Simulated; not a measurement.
**CdAg: compression at zero temperature**

An exercise on one series of results from a longer session: the logs are not shown, and one member is left open.

Program: an electronic-structure code. Level of theory: DFT PBEsol, scalar-relativistic, plane waves, PAW. These are calculated values, not measurements.

1 further run of the same task is left out (set aside as unsound or not needed).

**The structure to begin with**

The structure is cubic, space group Pm-3m (No. 221). Conventional cell: a = 3.310 Å, b = 3.310 Å, c = 3.310 Å, α = 90.00°, β = 90.00°, γ = 90.00°. Around Cd (site symmetry m-3m) lie 8 Ag at 2.87 Å. Ag (site symmetry m-3m) is surrounded by 8 Cd at 2.87 Å.

Structure file:

```
Cd Ag
1.0
     3.30974    0.00000    0.00000
     0.00000    3.30974    0.00000
     0.00000    0.00000    3.30974
Cd Ag
1 1
Cartesian
  1.6549 1.6549 1.6549
  0.0000 0.0000 0.0000
```

It is the result of an earlier relaxation at this level (volume 18.13 Å³/atom; gap on the mesh: none (metal)).

Set-up of the first run:

Input file input.yaml:

```yaml
crystal:
  lattice:
    - [3.3206607698, 0.0, 0.0]
    - [0.0, 3.3206607698, 0.0]
    - [0.0, 0.0, 3.3206607698]
  atoms:
    - { symbol: Cd, position: [0.5, 0.5, 0.5] }
    - { symbol: Ag, position: [0.0, 0.0, 0.0] }
basis:
  ecutwfc: 420
kpoints:
  mp_grid: { grid: [12, 12, 12] }
hamiltonian:
  xc: pbesol
scf:
  occupations: { method: gaussian, width: 0.1 }
output:
  forces: true
  stress: true
  eigenvalues: true
relax:
  adjacent_minimum: "off"
  f_tol: 0.008
  max_steps: 50
  cell: { stress_tol: 0.08, p_target: -1.0 }
```

Launch:

```bash
> dft run input.yaml --threads 1 --pin off --max-ram 2560MiB --backend cpu --events-out ev --progress --plain --runs-dir out
```

Steps of the session up to this table: -1 GPa; Target pressure 1 GPa; Target pressure 4 GPa; 12 GPa; Target pressure 25 GPa; Target pressure 50 GPa; Target pressure 90 GPa.

One table of the session follows, with a row left open; its other results are not shown here.

Lengths are those of the vectors of the cell that was run:

```
P (GPa)  V (Å³/atom)  a (Å)  b (Å)  c (Å)  ΔH (eV/atom)
     -1        18.34  3.323  3.323  3.323        -0.114
      0        18.13  3.310  3.310  3.310         0.000
      1        17.95  3.299  3.299  3.299         0.113
      4            ?      ?      ?      ?             ?
     12        16.48  3.206  3.206  3.206         1.290
     25        15.38  3.133  3.133  3.133         2.575
     50        14.04  3.039  3.039  3.039         4.862
     90        12.74  2.943  2.943  2.943         8.191
```

**Question.** Estimate the row for P (GPa) = 4.

Worked estimate for «V (Å³/atom)». A straight line through the neighbours (1, 17.95) and (12, 16.48) gives 17.95 + (16.48 − 17.95) × (4 − 1) / (12 − 1) = 17.55; a parabola fitted to 4 rows on both sides gives 17.51.

**Answer.** V (Å³/atom): 17.46; a (Å): 3.269; b (Å): 3.269; c (Å): 3.269; ΔH (eV/atom): 0.444. In «V (Å³/atom)» the line misses by +0.09 and the parabola by +0.05.

ΔH is E + PV over the energy at zero pressure; a, b and c are the vectors of the computed cell. 

Cost: 8 timed runs behind this (inputs of 2 atoms) needed 4.8 to 16 s of wall time each (median 11 s), on one thread of Arm Neoverse V2 or Intel Xeon Platinum 8488C (Sapphire Rapids). For example: PBEsol cell relaxation, 16 s. The hosts were shared, so the times are rough. The program was a development build.
